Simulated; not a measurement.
**Sr3SnO under changes of volume**

One of the cells (26.844 Å³/atom); the others are scaled copies at fixed shape and fractional positions:

```
Sn Sr O
1.0
     5.12000    0.00000    0.00000
     0.00000    5.12000    0.00000
     0.00000    0.00000    5.12000
Sn Sr O
1 3 1
Direct
  0.00000 0.00000 0.00000
  0.50000 0.50000 0.00000
  0.50000 0.00000 0.50000
  0.00000 0.50000 0.50000
  0.50000 0.50000 0.50000
```

```yaml
Program: an electronic-structure code
Functional: PBE
Potentials_or_basis: built-in PAW
Cutoff: "420 eV (not typed: the program's choice for these potentials)"
k_mesh: 5 × 5 × 5
Occupations: fermi-dirac, width 0.05 eV
Spin: no spin polarisation
```

| volume (Å³/atom) | energy over the lowest point (meV/atom) | pressure (GPa) |
| --- | --- | --- |
| 25.233 | 34.73 | 5.0 |
| 25.770 | ? | ? |
| 26.307 | 9.97 | 2.5 |
| 26.844 | 3.38 | 1.4 |
| 27.380 | 0.16 | 0.5 |
| 27.917 | 0.00 | -0.4 |
| 28.454 | 2.55 | -1.1 |

Task: What does the run at 25.770 Å³/atom give?

Result: Energy over the lowest point 20.31 meV/atom; pressure 3.7 GPa.

Worked out: A Birch-Murnaghan fit of order 3 (a polynomial in V^(-2/3)) to the other rows has its minimum at 27.68 Å³/atom with B0 = V·E''(V) = 44 GPa and B' = 4.2. It gives 20.28 meV/atom at 25.770 Å³/atom, against the run's 20.31, and -dE/dV = 3.7 GPa, against 3.7.

Energies are extrapolated to zero smearing.

Run times: 7 timed runs behind this (PBE single point; inputs of 5 atoms) needed 1.5 to 2 s of wall time each (median 1.6 s), on 2 threads of Arm Neoverse V1. Launch command: `dft run input.yaml --threads 2 --pin off --max-ram 5120MiB --backend cpu --events-out ev --progress --plain --runs-dir out`. The hosts were shared, and the program was a development build.
